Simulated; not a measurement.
Working through a scan of the Hubbard U of ZrZnN2, space group P3m1

Program: the Python package of the program (0.2.0).

Input file `zrznn2.extxyz`:
```text
4
Lattice="3.28125528 0.0 0.0 -1.64062764 2.84165043 0.0 0.0 0.0 5.28227338" Properties=species:S:1:pos:R:3 pbc="T T T"
Zr    0.00000000    0.00000000    0.01125483
Zn    1.64062765    0.94721680    2.37717188
N    -0.00000002    1.89443363    1.37596555
N     1.64062765    0.94721680    4.31732759
```

The cells in order, each with its output:

In [1]:
```python
import warnings

import dft as az
import numpy as np
```

In [2]:
```python
CUTOFF = 470
FILLING = "fixed"
FUNCTIONAL = "pbesol"
KGRID = (7, 7, 4)
```

In [3]:
```python
def count_gap(report):
    # lowest empty less highest filled band, counting bands; zero where they overlap
    return max(report.get("gap_by_band_count_ev") or 0.0, 0.0)

warnings.simplefilter("ignore", az.DeckWarning)

structure = az.Crystal.from_extxyz("zrznn2.extxyz")
```

In [4]:
```python
base = (
    structure.calculation()
    .basis(CUTOFF, xc_grid=3)  # plane waves up to this kinetic energy
    .eigensolver("davidson")
    .occupations(FILLING)  # whole-number filling, right only where there is a gap
    .functional(FUNCTIONAL)
    .kpoints(*KGRID)
    .band_table()
)
rows = []
for u in [0.0, 2.0, 4.0, 6.0]:
    report = base.hubbard("Zn", "d", u_eff=u).run().report
    shell = report["hubbard"]["n_scf"]
    rows.append((u, count_gap(report), sum(shell) / len(shell), report["n_iterations"]))
print("      U_eff eV  gap by band count eV  Zn d occupation (projector)      iterations")
for row in rows:
    print(f"{str(row[0]):>14s}  {row[1]:20.3f}  {row[2]:27.4f}  {row[3]:14d}")
print("eigenvalues of the first occupation matrix at the last U, by spin:")
for channel in report["hubbard"]["n_eig"][0]:
    print("  ", " ".join(f"{n:.3f}" for n in channel))
```
```text
      U_eff eV  gap by band count eV  Zn d occupation (projector)      iterations
           0.0                 2.076                       9.9412              10
           2.0                 2.111                       9.9493              10
           4.0                 2.138                       9.9559              10
           6.0                 2.159                       9.9613              10
eigenvalues of the first occupation matrix at the last U, by spin:
   0.991 0.997 0.997 0.998 0.998
```

From U = 0 to 6 eV the gap on the mesh goes from 2.08 eV to 2.16 eV.

Reading the output:
- The run is spin-unpolarised.
- Along an axis with an odd division the mesh misses the point at one half; a gap read on a finite mesh is an upper bound on this functional's gap.
- Semilocal gaps usually lie well under measured ones.
- U, its shell and the double counting are chosen to explore, and aren't derived for this compound.
- The Fermi level of a run with fixed occupations marks the highest occupied state on its mesh, not mid-gap.
- The structure comes from a database of computed cells and needn't be a stable or known phase.
- Levels are Kohn-Sham eigenvalues on this mesh, without spin-orbit coupling.
- Shell occupations and the effect of U depend on the projectors; a run with no .spin step is spin-unpolarised, and each U may end in a state that isn't the lowest.
- Hardware and time: 30 s on 1 thread of Intel(R) Xeon(R) Platinum 8259CL CPU @ 2.50GHz (Skylake/Cascade Lake), on a shared host, peak memory 0.48 GiB.

(Lines on the test bed's own set-up are left out of the output.)
